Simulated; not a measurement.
ZnCdSe2: tuning threads

Input of the first run (threads 56); the others differ in this setting and in those tied to it:

File input.yaml:

```yaml
crystal:
  lattice:
    - [2.1124767937, 1.2196390455, 6.9168359716]
    - [-2.1124767937, 1.2196390455, 6.9168359716]
    - [0.0, -2.439278091, 6.9168359716]
  atoms:
    - { symbol: Cd, position: [0.999172, 0.999172, 0.999172] }
    - { symbol: Se, position: [0.380978, 0.380978, 0.380978] }
    - { symbol: Se, position: [0.869654, 0.869654, 0.869654] }
    - { symbol: Zn, position: [0.500196, 0.500196, 0.500196] }
kpoints:
  mp_grid: { grid: [7, 7, 7] }
scf:
  occupations: { method: fermi_dirac, width: 0.05 }
hamiltonian:
  xc: pbe
  pseudopotentials: { kind: all_electron, lapw: { basis_error: 0.002 } }
output:
  forces: true
  stress: true
  eigenvalues: true
```

Potentials or basis: all-electron LAPW, scalar-relativistic.

Launch:

```console
$ dft run input.yaml --threads 56 --pin off --max-ram 65536MiB --backend cpu --events-out ev --progress --plain --runs-dir out
```

The cell comes from a database or a generator and needn't be the stable form of this composition.

Hardware: Arm Neoverse N1.

Q: The values tried are 56, 32, 16, 8, 4, 2, 1. Which gives the shortest run?

A: Fastest here: 56 (5.8 s); slowest of those that converged: 1 (190 s). These are single runs, one after another on one machine, so differences under about a fifth mean little.

```csv
threads,energy less the last converged row (meV/atom),SCF cycles,wall time (s),peak memory (GiB)
56,0.00,10,5.8,2.3
32,0.00,10,8.2,1.4
16,0.00,10,14,1.1
8,0.00,10,26,0.84
4,0.00,10,50,0.69
2,0.00,10,98,0.62
1,0.00,10,190,0.61
```

Caveat: an odd mesh through Γ misses points on the zone boundary, where band edges often lie.
